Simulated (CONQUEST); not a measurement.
ZrCu under changes of volume

One of the cells (17.206 Å³/atom); the others are scaled copies at fixed shape and fractional positions:

```
CELL_PARAMETERS angstrom
3.25266 0.00000 0.00000
0.00000 3.25266 0.00000
0.00000 0.00000 3.25266
ATOMIC_POSITIONS crystal
Zr 0.50000 0.50000 0.50000
Cu 0.00000 0.00000 0.00000
```

The cell comes from a database or a generator and needn't be the stable form of this composition.

* Program: CONQUEST 1.3
* Functional: PBE
* Potentials or basis: PseudoDojo NC PBE, DZP, grid of 36 × 36 × 36 points
* k mesh: 8 × 8 × 8
* Occupations: fermi-dirac, width 0.05 eV
* Spin: no spin polarisation

```csv
volume (Å³/atom),energy over the lowest point (meV/atom),pressure (GPa)
16.174,53.63,12.9
16.518,?,?
16.862,14.30,6.4
17.206,4.20,3.1
17.550,0.00,0.9
17.895,0.63,-1.5
18.239,6.26,-3.5
```

**Question.** What does the run at 16.518 Å³/atom give?

**Answer.** Energy over the lowest point 30.57 meV/atom; pressure 8.8 GPa.

Worked out: A Birch-Murnaghan fit of order 3 (a polynomial in V^(-2/3)) to the other rows has its minimum at 17.66 Å³/atom with B0 = V·E''(V) = 120 GPa and B' = 3.7. It gives 30.54 meV/atom at 16.518 Å³/atom, against the run's 30.57, and -dE/dV = 9.1 GPa, against 8.8.

Energies are extrapolated to zero smearing.

Caveats: the basis of atomic orbitals isn't converged, which shifts pressures, moduli and gaps.

Time and hardware: 7 timed runs behind this (PBE equation of state) needed 3.3 to 3.8 min of wall time each (median 3.5 min), on one thread of Intel Xeon Platinum 8259CL (Skylake/Cascade Lake). Launch command: `Conquest`. The hosts were shared, so the times are rough.
